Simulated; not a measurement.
Wanted: the native input for a run.

```
Task                : relaxation of cell and atoms
Functional          : LDA
Potentials or basis : built-in PAW
Cutoff              : 420 eV (not typed: the program's choice for these potentials)
k mesh              : 9 × 9 × 9
Occupations         : fermi-dirac, width 0.05 eV
Spin                : no spin polarisation
```

Crystal: AsP.

```
CELL_PARAMETERS angstrom
1.84263 1.06384 3.32627
-1.84263 1.06384 3.32627
0.00000 -2.12769 3.32627
ATOMIC_POSITIONS crystal
As 0.77252 0.77252 0.77252
P 0.22748 0.22748 0.22748
```

The cell comes from a database or a generator and needn't be the stable form of this composition.

These files were run (other wordings do the same):

input.yaml

```yaml
crystal:
  lattice:
    - [1.8426322155, 1.0638442056, 3.3262746275]
    - [-1.8426322155, 1.0638442056, 3.3262746275]
    - [0.0, -2.1276884113, 3.3262746275]
  atoms:
    - { symbol: As, position: [0.772523, 0.772523, 0.772523] }
    - { symbol: P, position: [0.227477, 0.227477, 0.227477] }
hamiltonian:
  xc: lda
  pseudopotentials: { kind: paw }
kpoints:
  mp_grid: { grid: [9, 9, 9] }
scf:
  occupations: { method: fermi_dirac, width: 0.05 }
output:
  forces: true
  stress: true
  eigenvalues: true
relax:
  f_tol: 0.01
  max_steps: 40
  cell: { stress_tol: 0.05 }
```

Potentials or basis: built-in PAW.

Command:

```sh
$ dft run input.yaml --threads 2 --pin off --max-ram 5632MiB --backend cpu --events-out ev --progress --plain --runs-dir out
```

Results of the run:

- Relaxed volume: 17.92 Å³/atom
- Relaxed cell: a = 3.796 Å, b = 3.796 Å, c = 3.796 Å, α = 56.83°, β = 56.83°, γ = 56.83°
- Space group after relaxing (to 0.05 Å): R3m (No. 160)
- Energy gained by relaxing: 25.1 meV/atom
- Ionic steps: 6
- Pressure after relaxing: 0.0 GPa
- Largest force after relaxing: 0.003 eV/Å
- Band gap on the k mesh: none (metal or under the smearing width)

Caveat: the plane-wave basis is chosen anew once the cell has moved, so the energies of steps on either side of that aren't comparable; the PAW data sets come from PBE, with cores solved anew for the run's functional, which leaves a small shift of forces and pressure.

Wall time 22 s on 2 threads of AMD EPYC 7R43 64-Core Processor (Zen 3), with other jobs on the host, peak memory 0.41 GiB.
